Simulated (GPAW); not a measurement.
# CdS (Hawleyite) (F-43m) in GPAW: further runs

Runs on CdS (Hawleyite). Level: PBEsol. Tasks: relaxation of cell and atoms.

All numbers are computed with GPAW 26.7.0; they aren't measurements. Logs are shortened: lines on timing, memory, paths and dates and some standing lists are left out, and cuts for length are marked. The log counts tension as positive stress, the text compression.

### 1 The structure

The structure is cubic, space group F-43m (No. 216). Conventional cell: a = 5.833 Å, b = 5.833 Å, c = 5.833 Å, α = 90.00°, β = 90.00°, γ = 90.00°. Cd (site symmetry -43m) is surrounded by 4 S at 2.53 Å. Around S (site symmetry -43m) lie 4 Cd at 2.53 Å.

### 2 Relaxation of cell and atoms, PBEsol, target pressure 10 GPa, at which the enthalpy is minimised

Contents of run.py:

```python
from ase import Atoms
from ase.filters import FrechetCellFilter
from ase.io import write
from ase.optimize import BFGS
from ase.units import GPa
from gpaw import GPAW, PW, setup_paths

setup_paths.insert(0, '.')

atoms = Atoms(['Cd', 'S'],
              cell=[[0.0, 2.9165, 2.9165],
                    [2.9165, 0.0, 2.9165],
                    [2.9165, 2.9165, 0.0]],
              scaled_positions=[[0.0, 0.0, 0.0],
                                [0.75, 0.75, 0.75]],
              pbc=True)

calc = GPAW(mode=PW(600),
            xc='PBEsol',
            kpts={'size': (8, 8, 8), 'gamma': True},
            occupations={'name': 'fermi-dirac', 'width': 0.05},
            nbands=18,
            convergence={'density': 1e-05, 'forces': 0.0001},
            maxiter=150,
            txt='gpaw.txt')
atoms.calc = calc
opt = BFGS(FrechetCellFilter(atoms, scalar_pressure=10 * GPa), trajectory='relax.traj', logfile='-')
done = opt.run(fmax=0.02, steps=60)
calc.write('gs.gpw')
write('result.traj', atoms)
print('Converged:', done)
print('Cell:', atoms.cell.cellpar().round(4))
print('Volume:', round(atoms.get_volume(), 4))
print(atoms.get_scaled_positions().round(5))
```

Potentials or basis: PAW data sets generated in the run's folder for this functional, pw.

Launch:

```
gpaw-setup -f PBEsol Cd S
OMP_NUM_THREADS=1 python run.py
```

gpaw.txt:

```text
__  _  _
 | _ |_)|_||  |
 |__||  | ||/\| - 26.7.0

Input parameters:
  mode=PW(ecut=600.0),
  convergence={'density': 1e-05, 'forces': 0.0001},
  kpts=MonkhorstPack(size=(8, 8, 8), gamma=True),
  maxiter=150,
  nbands=18,
  occupations=Occupations(name='fermi-dirac', width=0.05),
  xc=XC(name='PBEsol')

Diagonalizing LCAO Hamiltonian
Converting LCAO to pw mode

                     S

       Cd

Atoms  # Å, Bohr magnetons
|   | symbol |        x |        y |        z |    initial magnetic moments |
|---|--------|----------|----------|----------|-----------------------------|
| 0 |     Cd | 0.000000 | 0.000000 | 0.000000 | ( 0.0000,  0.0000,  0.0000) |
| 1 |      S | 4.374750 | 4.374750 | 4.374750 | ( 0.0000,  0.0000,  0.0000) |

Unit cell  # Å
| periodic |        x |        y |        z |  lengths |    angles |
|----------|----------|----------|----------|----------|-----------|
|      yes | 0.000000 | 2.916500 | 2.916500 | 4.124554 | 60.000000 |
|      yes | 2.916500 | 0.000000 | 2.916500 | 4.124554 | 60.000000 |
|      yes | 2.916500 | 2.916500 | 0.000000 | 4.124554 | 60.000000 |

Number of symmetries: 24
Symmetry operations  # r_c * U_cc + t_c -> r_c
|    | kind |            matrix            |
|----|------|------------------------------|
|  0 |  E   |  1, 0, 0,  0, 1, 0,  0, 0, 1 |
|  1 |  σ   |  1, 0, 0,  0, 0, 1,  0, 1, 0 |
|  2 |  σ   |  1, 0,-1,  0, 1,-1,  0, 0,-1 |
|  3 |  C3  |  1, 0,-1,  0, 0,-1,  0, 1,-1 |
|  4 |  C3  |  1,-1, 0,  0,-1, 1,  0,-1, 0 |
|  5 |  σ   |  1,-1, 0,  0,-1, 0,  0,-1, 1 |
|  6 |  σ   |  0, 1, 0,  1, 0, 0,  0, 0, 1 |
|  7 |  C3  |  0, 1, 0,  0, 0, 1,  1, 0, 0 |
|  8 |  C2  |  0, 1,-1,  1, 0,-1,  0, 0,-1 |
|  9 |  S4  |  0, 1,-1,  0, 0,-1,  1, 0,-1 |
| 10 |  C3  |  0, 0, 1,  1, 0, 0,  0, 1, 0 |
| 11 |  σ   |  0, 0, 1,  0, 1, 0,  1, 0, 0 |
| 12 |  S4  |  0, 0,-1,  1, 0,-1,  0, 1,-1 |
| 13 |  C3  |  0, 0,-1,  0, 1,-1,  1, 0,-1 |
[... 203 lines left out ...]
Stress tensor  # eV/Ang^3
|         x |         y |         z |
|-----------|-----------|-----------|
|  0.002985 | -0.000000 | -0.000000 |
| -0.000000 |  0.002985 |  0.000000 |
| -0.000000 |  0.000000 |  0.002985 |

Forces  # eV/Ang
|       x |       y |        z |
|---------|---------|----------|
| 0.00000 | 0.00000 |  0.00000 |  # Cd   0
| 0.00000 | 0.00000 | -0.00000 |  # S    1

Interpolating wave functions to new cell

                    S

       Cd

Atoms  # Å, Bohr magnetons
|   | symbol |        x |        y |        z |    initial magnetic moments |
|---|--------|----------|----------|----------|-----------------------------|
| 0 |     Cd | 0.000000 | 0.000000 | 0.000000 | ( 0.0000,  0.0000,  0.0000) |
| 1 |      S | 4.324345 | 4.324345 | 4.324345 | ( 0.0000,  0.0000,  0.0000) |

Unit cell  # Å
| periodic |        x |        y |        z |  lengths |    angles |
|----------|----------|----------|----------|----------|-----------|
|      yes | 0.000000 | 2.882897 | 2.882897 | 4.077032 | 60.000000 |
|      yes | 2.882897 | 0.000000 | 2.882897 | 4.077032 | 60.000000 |
|      yes | 2.882897 | 2.882897 | 0.000000 | 4.077032 | 60.000000 |

Number of symmetries: 24
Symmetry operations  # r_c * U_cc + t_c -> r_c
|    | kind |            matrix            |
|----|------|------------------------------|
|  0 |  E   |  1, 0, 0,  0, 1, 0,  0, 0, 1 |
|  1 |  σ   |  1, 0, 0,  0, 0, 1,  0, 1, 0 |
|  2 |  σ   |  1, 0,-1,  0, 1,-1,  0, 0,-1 |
|  3 |  C3  |  1, 0,-1,  0, 0,-1,  0, 1,-1 |
|  4 |  C3  |  1,-1, 0,  0,-1, 1,  0,-1, 0 |
|  5 |  σ   |  1,-1, 0,  0,-1, 0,  0,-1, 1 |
|  6 |  σ   |  0, 1, 0,  1, 0, 0,  0, 0, 1 |
|  7 |  C3  |  0, 1, 0,  0, 0, 1,  1, 0, 0 |
|  8 |  C2  |  0, 1,-1,  1, 0,-1,  0, 0,-1 |
|  9 |  S4  |  0, 1,-1,  0, 0,-1,  1, 0,-1 |
| 10 |  C3  |  0, 0, 1,  1, 0, 0,  0, 1, 0 |
| 11 |  σ   |  0, 0, 1,  0, 1, 0,  1, 0, 0 |
| 12 |  S4  |  0, 0,-1,  1, 0,-1,  0, 1,-1 |
| 13 |  C3  |  0, 0,-1,  0, 1,-1,  1, 0,-1 |
[... 203 lines left out ...]
Stress tensor  # eV/Ang^3
|         x |         y |         z |
|-----------|-----------|-----------|
| -0.011143 |  0.000000 |  0.000000 |
|  0.000000 | -0.011143 | -0.000000 |
|  0.000000 | -0.000000 | -0.011143 |

Forces  # eV/Ang
|        x |        y |        z |
|----------|----------|----------|
|  0.00000 | -0.00000 | -0.00000 |  # Cd   0
| -0.00000 |  0.00000 | -0.00000 |  # S    1

Interpolating wave functions to new cell

                    S

       Cd

Atoms  # Å, Bohr magnetons
|   | symbol |        x |        y |         z |    initial magnetic moments |
|---|--------|----------|----------|-----------|-----------------------------|
| 0 |     Cd | 0.000000 | 0.000000 | -0.000000 | ( 0.0000,  0.0000,  0.0000) |
| 1 |      S | 4.170855 | 4.170855 |  4.170855 | ( 0.0000,  0.0000,  0.0000) |

Unit cell  # Å
| periodic |         x |        y |         z |  lengths |    angles |
|----------|-----------|----------|-----------|----------|-----------|
|      yes | -0.000000 | 2.780570 |  2.780570 | 3.932319 | 60.000000 |
|      yes |  2.780570 | 0.000000 |  2.780570 | 3.932319 | 60.000000 |
|      yes |  2.780570 | 2.780570 | -0.000000 | 3.932319 | 60.000000 |

Number of symmetries: 24
Symmetry operations  # r_c * U_cc + t_c -> r_c
|    | kind |            matrix            |
|----|------|------------------------------|
|  0 |  E   |  1, 0, 0,  0, 1, 0,  0, 0, 1 |
|  1 |  σ   |  1, 0, 0,  0, 0, 1,  0, 1, 0 |
|  2 |  σ   |  1, 0,-1,  0, 1,-1,  0, 0,-1 |
|  3 |  C3  |  1, 0,-1,  0, 0,-1,  0, 1,-1 |
|  4 |  C3  |  1,-1, 0,  0,-1, 1,  0,-1, 0 |
|  5 |  σ   |  1,-1, 0,  0,-1, 0,  0,-1, 1 |
|  6 |  σ   |  0, 1, 0,  1, 0, 0,  0, 0, 1 |
|  7 |  C3  |  0, 1, 0,  0, 0, 1,  1, 0, 0 |
|  8 |  C2  |  0, 1,-1,  1, 0,-1,  0, 0,-1 |
|  9 |  S4  |  0, 1,-1,  0, 0,-1,  1, 0,-1 |
| 10 |  C3  |  0, 0, 1,  1, 0, 0,  0, 1, 0 |
| 11 |  σ   |  0, 0, 1,  0, 1, 0,  1, 0, 0 |
| 12 |  S4  |  0, 0,-1,  1, 0,-1,  0, 1,-1 |
| 13 |  C3  |  0, 0,-1,  0, 1,-1,  1, 0,-1 |
[... 203 lines left out ...]
Stress tensor  # eV/Ang^3
|         x |         y |         z |
|-----------|-----------|-----------|
| -0.071863 | -0.000000 |  0.000000 |
| -0.000000 | -0.071863 |  0.000000 |
|  0.000000 |  0.000000 | -0.071863 |

Forces  # eV/Ang
|       x |        y |        z |
|---------|----------|----------|
| 0.00000 | -0.00000 | -0.00000 |  # Cd   0
| 0.00000 |  0.00000 | -0.00000 |  # S    1

Interpolating wave functions to new cell

                    S

       Cd

Atoms  # Å, Bohr magnetons
|   | symbol |        x |        y |         z |    initial magnetic moments |
|---|--------|----------|----------|-----------|-----------------------------|
| 0 |     Cd | 0.000000 | 0.000000 | -0.000000 | ( 0.0000,  0.0000,  0.0000) |
| 1 |      S | 4.192296 | 4.192296 |  4.192296 | ( 0.0000,  0.0000,  0.0000) |

Unit cell  # Å
| periodic |         x |        y |         z |  lengths |    angles |
|----------|-----------|----------|-----------|----------|-----------|
|      yes | -0.000000 | 2.794864 |  2.794864 | 3.952534 | 60.000000 |
|      yes |  2.794864 | 0.000000 |  2.794864 | 3.952534 | 60.000000 |
|      yes |  2.794864 | 2.794864 | -0.000000 | 3.952534 | 60.000000 |

Number of symmetries: 24
Symmetry operations  # r_c * U_cc + t_c -> r_c
|    | kind |            matrix            |
|----|------|------------------------------|
|  0 |  E   |  1, 0, 0,  0, 1, 0,  0, 0, 1 |
|  1 |  σ   |  1, 0, 0,  0, 0, 1,  0, 1, 0 |
|  2 |  σ   |  1, 0,-1,  0, 1,-1,  0, 0,-1 |
|  3 |  C3  |  1, 0,-1,  0, 0,-1,  0, 1,-1 |
|  4 |  C3  |  1,-1, 0,  0,-1, 1,  0,-1, 0 |
|  5 |  σ   |  1,-1, 0,  0,-1, 0,  0,-1, 1 |
|  6 |  σ   |  0, 1, 0,  1, 0, 0,  0, 0, 1 |
|  7 |  C3  |  0, 1, 0,  0, 0, 1,  1, 0, 0 |
|  8 |  C2  |  0, 1,-1,  1, 0,-1,  0, 0,-1 |
|  9 |  S4  |  0, 1,-1,  0, 0,-1,  1, 0,-1 |
| 10 |  C3  |  0, 0, 1,  1, 0, 0,  0, 1, 0 |
| 11 |  σ   |  0, 0, 1,  0, 1, 0,  1, 0, 0 |
| 12 |  S4  |  0, 0,-1,  1, 0,-1,  0, 1,-1 |
| 13 |  C3  |  0, 0,-1,  0, 1,-1,  1, 0,-1 |
[... 202 lines left out ...]
Stress tensor  # eV/Ang^3
|         x |         y |         z |
|-----------|-----------|-----------|
| -0.061480 | -0.000000 |  0.000000 |
| -0.000000 | -0.061480 | -0.000000 |
|  0.000000 | -0.000000 | -0.061480 |

Forces  # eV/Ang
|        x |        y |        z |
|----------|----------|----------|
|  0.00000 | -0.00000 | -0.00000 |  # Cd   0
| -0.00000 |  0.00000 | -0.00000 |  # S    1

Interpolating wave functions to new cell

                    S

       Cd

Atoms  # Å, Bohr magnetons
|   | symbol |        x |        y |         z |    initial magnetic moments |
|---|--------|----------|----------|-----------|-----------------------------|
| 0 |     Cd | 0.000000 | 0.000000 | -0.000000 | ( 0.0000,  0.0000,  0.0000) |
| 1 |      S | 4.190333 | 4.190333 |  4.190333 | ( 0.0000,  0.0000,  0.0000) |

Unit cell  # Å
| periodic |         x |        y |        z |  lengths |    angles |
|----------|-----------|----------|----------|----------|-----------|
|      yes | -0.000000 | 2.793555 | 2.793555 | 3.950684 | 60.000000 |
|      yes |  2.793555 | 0.000000 | 2.793555 | 3.950684 | 60.000000 |
|      yes |  2.793555 | 2.793555 | 0.000000 | 3.950684 | 60.000000 |

Number of symmetries: 24
Symmetry operations  # r_c * U_cc + t_c -> r_c
|    | kind |            matrix            |
|----|------|------------------------------|
|  0 |  E   |  1, 0, 0,  0, 1, 0,  0, 0, 1 |
|  1 |  σ   |  1, 0, 0,  0, 0, 1,  0, 1, 0 |
|  2 |  σ   |  1, 0,-1,  0, 1,-1,  0, 0,-1 |
|  3 |  C3  |  1, 0,-1,  0, 0,-1,  0, 1,-1 |
|  4 |  C3  |  1,-1, 0,  0,-1, 1,  0,-1, 0 |
|  5 |  σ   |  1,-1, 0,  0,-1, 0,  0,-1, 1 |
|  6 |  σ   |  0, 1, 0,  1, 0, 0,  0, 0, 1 |
|  7 |  C3  |  0, 1, 0,  0, 0, 1,  1, 0, 0 |
|  8 |  C2  |  0, 1,-1,  1, 0,-1,  0, 0,-1 |
|  9 |  S4  |  0, 1,-1,  0, 0,-1,  1, 0,-1 |
| 10 |  C3  |  0, 0, 1,  1, 0, 0,  0, 1, 0 |
| 11 |  σ   |  0, 0, 1,  0, 1, 0,  1, 0, 0 |
| 12 |  S4  |  0, 0,-1,  1, 0,-1,  0, 1,-1 |
| 13 |  C3  |  0, 0,-1,  0, 1,-1,  1, 0,-1 |
[... 200 lines left out ...]
Stress tensor  # eV/Ang^3
|         x |         y |         z |
|-----------|-----------|-----------|
| -0.062398 | -0.000000 |  0.000000 |
| -0.000000 | -0.062398 | -0.000000 |
|  0.000000 | -0.000000 | -0.062398 |

Forces  # eV/Ang
|       x |       y |        z |
|---------|---------|----------|
| 0.00000 | 0.00000 |  0.00000 |  # Cd   0
| 0.00000 | 0.00000 | -0.00000 |  # S    1

# Writing to gs.gpw (mode='')
```

Wall time 2.2 min (1 thread of Intel Xeon at 2.50GHz (Skylake/Cascade Lake), shared host); peak memory 0.23 GiB.

Results:

```
Free energy                                            : -6.8620 eV
Relaxed volume                                         : 21.80 Å³/atom
Relaxed cell                                           : a = 3.951 Å, b = 3.951 Å, c = 3.951 Å, α = 60.00°, β = 60.00°, γ = 60.00°
Space group after relaxing (to 0.05 Å)                 : F-43m (No. 216)
Energy change on relaxing (the enthalpy is what falls) : +79.0 meV/atom
Ionic steps                                            : 5
Pressure after relaxing                                : 10.0 GPa
Band gap on the k mesh                                 : 1.22 eV, direct
```

Step by step:
```tsv
step	energy change (eV)	largest force (eV/Å)	pressure (GPa)	volume (Å³)
1	0.0000	0.0000	-0.48	49.62
2	0.0070	0.0000	1.79	47.92
3	0.1989	0.0000	11.51	43.00
4	0.1543	0.0000	9.85	43.66
5	0.1581	0.0000	10.00	43.60
```

Final structure:
```yaml
crystal:
  lattice:
    - [0.00000, 2.79356, 2.79356]
    - [2.79356, 0.00000, 2.79356]
    - [2.79356, 2.79356, 0.00000]
  atoms:
    - { symbol: Cd, position: [0.00000, 0.00000, 0.00000] }
    - { symbol: S, position: [0.75000, 0.75000, 0.75000] }
```

Caveat: the real-space grid changes only in steps as the cell moves. A hybrid or GW would open this gap; PBEsol tends to underestimate it.

### 3 Relaxation of cell and atoms, PBEsol, target pressure 20 GPa, at which the enthalpy is minimised

Changes to run.py since step 2:

```diff
@@ -26,3 +26,3 @@
 atoms.calc = calc
-opt = BFGS(FrechetCellFilter(atoms, scalar_pressure=10 * GPa), trajectory='relax.traj', logfile='-')
+opt = BFGS(FrechetCellFilter(atoms, scalar_pressure=20 * GPa), trajectory='relax.traj', logfile='-')
 done = opt.run(fmax=0.02, steps=60)
```

Potentials or basis: PAW data sets generated in the run's folder for this functional, pw.

Launch:

```
gpaw-setup -f PBEsol Cd S
OMP_NUM_THREADS=1 python run.py
```

Wall time 2.4 min (1 thread of Intel Xeon at 2.50GHz (Skylake/Cascade Lake), shared host); peak memory 0.23 GiB.

It converged, with:

```yaml
Free_energy: -6.5529 eV
Relaxed_volume: 20.12 Å³/atom
Relaxed_cell: a = 3.846 Å, b = 3.846 Å, c = 3.846 Å, α = 60.00°, β = 60.00°, γ = 60.00°
Space_group_after_relaxing_to_0.05_Å: F-43m (No. 216)
Energy_change_on_relaxing_the_enthalpy_is_what_falls: +233.6 meV/atom
Ionic_steps: 5
Pressure_after_relaxing: 20.0 GPa
Band_gap_on_the_k_mesh: 1.35 eV, direct
```

Step by step:
| step | energy change (eV) | largest force (eV/Å) | pressure (GPa) | volume (Å³) |
| --- | --- | --- | --- | --- |
| 1 | 0.0000 | 0.0000 | -0.48 | 49.62 |
| 2 | 0.0369 | 0.0000 | 4.30 | 46.36 |
| 3 | 0.6323 | 0.0000 | 24.58 | 39.05 |
| 4 | 0.4478 | 0.0000 | 19.42 | 40.39 |
| 5 | 0.4672 | 0.0000 | 19.98 | 40.24 |

Final structure:
```cif
data_structure
_symmetry_space_group_name_H-M 'P 1'
_symmetry_Int_Tables_number 1
_cell_length_a 3.8463
_cell_length_b 3.8463
_cell_length_c 3.8463
_cell_angle_alpha 60.000
_cell_angle_beta 60.000
_cell_angle_gamma 60.000
_cell_volume 40.24
loop_
_atom_site_label
_atom_site_type_symbol
_atom_site_fract_x
_atom_site_fract_y
_atom_site_fract_z
_atom_site_occupancy
Cd1 Cd 0.00000 0.00000 0.00000 1
S1 S 0.75000 0.75000 0.75000 1
```

Levels at points of the mesh, in eV from the valence-band top:
| k point | band 5 | band 6 | band 7 | band 8 | band 9 | band 10 | band 11 | band 12 | band 13 | band 14 |
| --- | --- | --- | --- | --- | --- | --- | --- | --- | --- | --- |
| (0.00, 0.00, 0.00) | -7.96 | -7.96 | 0.00 | 0.00 | 0.00 | 1.35 | 6.18 | 6.18 | 6.18 | 11.53 |
| (0.50, 0.50, 0.00) | -7.80 | -7.29 | -5.04 | -2.80 | -2.80 | 2.94 | 4.27 | 10.02 | 11.83 | 11.83 |
| (0.50, 0.50, 0.50) | -7.89 | -7.36 | -5.99 | -1.14 | -1.14 | 3.05 | 6.73 | 6.73 | 7.77 | 11.53 |

Caveat: the real-space grid changes only in steps as the cell moves; the volume moved by over 15 % at a fixed basis, so the end points are rough. A hybrid or GW would open this gap; PBEsol tends to underestimate it.

### 4 Relaxation of cell and atoms, PBEsol, target pressure 30 GPa, at which the enthalpy is minimised

Changes to run.py since step 3:

```diff
@@ -26,3 +26,3 @@
 atoms.calc = calc
-opt = BFGS(FrechetCellFilter(atoms, scalar_pressure=20 * GPa), trajectory='relax.traj', logfile='-')
+opt = BFGS(FrechetCellFilter(atoms, scalar_pressure=30 * GPa), trajectory='relax.traj', logfile='-')
 done = opt.run(fmax=0.02, steps=60)
```

Launch:

```
gpaw-setup -f PBEsol Cd S
OMP_NUM_THREADS=1 python run.py
```

Wall time 2.4 min (1 thread of Intel Xeon at 2.50GHz (Skylake/Cascade Lake), shared host); peak memory 0.22 GiB.

The run converged. Its results:

| Quantity | Value |
| --- | --- |
| Free energy | -6.1837 eV |
| Relaxed volume | 18.92 Å³/atom |
| Relaxed cell | a = 3.769 Å, b = 3.769 Å, c = 3.769 Å, α = 60.00°, β = 60.00°, γ = 60.00° |
| Space group after relaxing (to 0.05 Å) | F-43m (No. 216) |
| Energy change on relaxing (the enthalpy is what falls) | +418.2 meV/atom |
| Ionic steps | 5 |
| Pressure after relaxing | 30.0 GPa |
| Band gap on the k mesh | 1.43 eV, direct |

Step by step:
```tsv
step	energy change (eV)	largest force (eV/Å)	pressure (GPa)	volume (Å³)
1	0.0000	0.0000	-0.48	49.62
2	0.0913	0.0000	7.20	44.84
3	1.1623	0.0000	38.14	36.31
4	0.7953	0.0000	28.90	38.07
5	0.8364	0.0000	29.96	37.85
```

Final structure:
```
Cd S
1.0
     0.00000    2.66488    2.66488
     2.66488    0.00000    2.66488
     2.66488    2.66488    0.00000
Cd S
1 1
Direct
  0.00000 0.00000 0.00000
  0.75000 0.75000 0.75000
```

Levels at points of the mesh, in eV from the valence-band top:
```
           k point  band 5  band 6  band 7  band 8  band 9  band 10  band 11  band 12  band 13  band 14
(0.00, 0.00, 0.00)   -8.29   -8.29    0.00    0.00    0.00     1.43     6.06     6.06     6.06    11.57
(0.50, 0.50, 0.00)   -8.09   -7.54   -5.37   -3.11   -3.11     2.79     4.20    10.35    11.72    12.15
(0.50, 0.50, 0.50)   -8.20   -7.61   -6.50   -1.27   -1.27     3.06     6.65     6.65     7.86    11.77
```

Caveat: the real-space grid changes only in steps as the cell moves; the volume moved by over 15 % at a fixed basis, so the end points are rough.

### 5 The runs side by side

| cell | target pressure | gap on the mesh (eV) | pressure (GPa) |
| --- | --- | --- | --- |
| relaxed to 10 GPa | 10 GPa | 1.22 | 10.0 |
| relaxed to 20 GPa | 20 GPa | 1.35 | 20.0 |
| relaxed to 30 GPa | 30 GPa | 1.43 | 30.0 |

Alike in all rows: task relaxation of cell and atoms; level PBEsol; potentials or basis PAW data sets generated in the run's folder for this functional, pw; no spin polarisation; k mesh 8 × 8 × 8; cutoff (eV) 600; smearing fermi-dirac 0.05 eV.

Caveats: the real-space grid changes only in steps as the cell moves; the volume moved by over 15 % at a fixed basis, so the end points are rough (some runs).

Total energies depend on the potentials used, so only differences within one code and one set of settings carry meaning.
